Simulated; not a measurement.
The system is CaHI.

```
I Ca H
1.0
     4.07100    0.00000    0.00000
     0.00000    4.07100    0.00000
     0.00000    0.00000    8.94100
I Ca H
2 2 2
Direct
  0.50000 0.00000 0.32500
  0.00000 0.50000 0.67500
  0.50000 0.00000 0.84000
  0.00000 0.50000 0.16000
  0.50000 0.50000 0.00000
  0.00000 0.00000 0.00000
```

Base run:

| Property | Result |
| --- | --- |
| Program | unnamed code |
| Functional | PBEsol |
| Potentials or basis | built-in PAW |
| Cutoff | 420 eV |
| Density cutoff | 1680 eV |
| k mesh | 7 × 7 × 3 |
| Occupations | fermi-dirac, width 0.05 eV |
| Spin | no spin polarisation |

Its results: band gap on the k mesh 3.25 eV, indirect (least direct gap 3.28 eV); pressure -2.8 GPa; largest force 0.854 eV/Å.

Problem. The run is repeated on the same cell with these changes: functional from PBEsol to r2SCAN; cutoff from 420 eV to 500 eV; density cutoff from 1680 eV to 2000 eV. What comes out?

Solution. Band gap on the k mesh 3.85 eV, indirect (least direct gap 3.86 eV); pressure -1.4 GPa; largest force 0.922 eV/Å.

r2SCAN gives the wider gap, since meta-GGAs in the generalised Kohn-Sham scheme recover part of the derivative discontinuity.

Caveats: spin-orbit coupling is left out, which moves the levels of the heavy elements; the PAW data sets come from PBE, with cores solved anew for the run's functional, which leaves a small shift of forces and pressure.

A k mesh can miss the band edges.

Not every run made on this cell is shown here.

Wall times with 6 atoms in the input: PBEsol band structure, 11 s on 2 threads of Intel Xeon Platinum 8375C (Ice Lake); r2SCAN band structure, 52 s on 2 threads of AMD EPYC 7R43 (Zen 3). Launch command: `dft run input.yaml --threads 2 --pin off --max-ram 5632MiB --backend cpu --events-out ev --progress --plain --runs-dir out`. Each time covers all that its run computed. The hosts were shared, and the program was a development build.
